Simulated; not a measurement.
## A run on Hf$_{2}$Si that went wrong

Someone meant to compute Hf$_{2}$Si with PBEsol, plane waves and PAW and wrote this input.

```yaml
crystal:
  lattice:
    - [-3.275352224, 3.275352224, 2.582823393]
    - [3.275352224, -3.275352224, 2.582823393]
    - [3.275352224, 3.275352224, -2.582823393]
  atoms:
    - { symbol: Hf, position: [0.84351362, 0.65648638, 0.5] }
    - { symbol: Hf, position: [0.34351362, 0.84351362, 0.18702724] }
    - { symbol: Hf, position: [0.15648638, 0.34351362, 0.5] }
    - { symbol: Hf, position: [0.25, 0.25, 0.0] }
    - { symbol: Si, position: [0.75, 0.75, 0.0] }
    - { symbol: Si, position: [0.65648638, 0.15648638, 0.81297276] }
basis:
  ecutwfc: 420
kpoints:
  mp_grid: { grid: [10, 10, 10] }
hamiltonian:
  xc: pbesol
scf:
  occupations: { method: gaussian, width: 0.1 }
  max_iter: 86
output:
  forces: true
  stress: true
  eigenvalues: true
```

Command:

```bash
dft run input.yaml --threads 1 --pin off --max-ram 2560MiB --backend cpu --events-out ev --progress --plain --runs-dir out
```

The program printed (HF is the Harris–Foulkes energy, dr2 the density residual in eV):

```text
Pseudopotential: Hf, paw, valence charge 26, recommended cutoff 420 eV (normal)
Pseudopotential: Si, paw, valence charge 4, recommended cutoff 420 eV (normal)
Crystal: 6 atoms, lattice volume = 110.833 Å³
Basis set: ecut = 420 eV, 2153 PW (Γ), exchange–correlation on 72×72×72 points (8 copies of the dense FFT grid, shifted against one another)
Bands: 68, of which v1, the nominal top of the filled ones, is band 56 counted from 1 (55 counted from 0)
Symmetry: 2 space group operations
Space group: C2 (ITA 5), of the structure as read, at distance tolerance 4.8e-5 Å
k-points: 282 of 1000 (time reversal used)
PAW frozen core: Hf, regenerated for the run's functional, and the local potential with it (the file was generated under x = pbe(κ = 0.804, μ = 0.2195), c = pbe(β = 0.0667))
PAW frozen core: Si, regenerated for the run's functional, and the local potential with it (the file was generated under x = pbe(κ = 0.804, μ = 0.2195), c = pbe(β = 0.0667))
Initial density: superposition of atomic densities, corrected by the library's trained network
SCF iter   1: HF=-63635.587465 eV  Δρ=4.92e-3  dr2=2.37e-2
SCF iter   2: HF=-63635.587394 eV  Δρ=3.02e-3  dr2=9.49e-3
SCF iter   3: HF=-63635.586950 eV  Δρ=8.84e-4  dr2=8.36e-4
SCF iter   4: HF=-63635.586033 eV  Δρ=3.51e-4  dr2=1.30e-4
SCF iter   5: HF=-63635.586031 eV  Δρ=9.66e-5  dr2=1.30e-5
SCF iter   6: HF=-63635.586003 eV  Δρ=4.38e-5  dr2=3.43e-6
SCF iter   7: HF=-63635.586001 eV  Δρ=2.57e-5  dr2=8.42e-7
SCF iter   8: F=-63635.586001 eV  HF=-63635.586001 eV  Δρ=6.68e-6  dr2=6.67e-8
SCF 1 converged in 8 iterations: F = -63635.586001 eV  dr2 = 6.67e-8
SCF converged after 8 iterations
Free energy (F): -63635.586001 eV
E sigma→0 (E₀):  -63635.574153 eV
Entropy (-TS):   -0.023697 eV (-3.950 meV/atom)
Fermi energy:    18.601849 eV
--- Forces (eV/Å), atoms counted from 1 ---
  atom   1  Hf    -0.21566741     0.16993204    -0.16318877
  atom   2  Hf     0.49563158     0.49563158     0.00000000
  atom   3  Hf     0.16993204    -0.21566741     0.16318877
  atom   4  Hf    -0.74640780    -0.74640780     0.00000000
  atom   5  Si     0.08167932     0.08167932     0.00000000
  atom   6  Si     0.21480046     0.21480046     0.00000000
--- Stress (GPa, compression-positive) ---
        3.103111      -2.273038       2.376257
       -2.273038       3.103111      -2.376257
        2.376256      -2.376256       6.078958
  P = ⅓ Tr σ = 4.0951 GPa (40.951 kbar)
```

**Question.** The run converged, but its numbers aren't those of the intended crystal and state. Why?

**Answer.** The fault is two atoms' positions swapped. Two unlike atoms sit on each other's sites. The cure is the atoms on their own sites.

The change to the input (which also takes the iteration limit of the reference run):

```diff
 crystal:
   atoms:
-    - { symbol: Hf, position: [0.25, 0.25, 0.0] }
+    - { symbol: Hf, position: [0.65648638, 0.15648638, 0.81297276] }
-    - { symbol: Si, position: [0.65648638, 0.15648638, 0.81297276] }
+    - { symbol: Si, position: [0.25, 0.25, 0.0] }
 scf:
-  max_iter: 86
```

With the mended input the run converges and gives a pressure of -2.40 GPa, a largest force of 0.044 eV/Å, no gap. The faulty run's energy lay 713 meV per atom higher.

The mended run took 80 s on 1 thread of Intel(R) Xeon(R) Processor @ 2.50GHz (Skylake/Cascade Lake) (shared host), peak memory 0.77 GiB.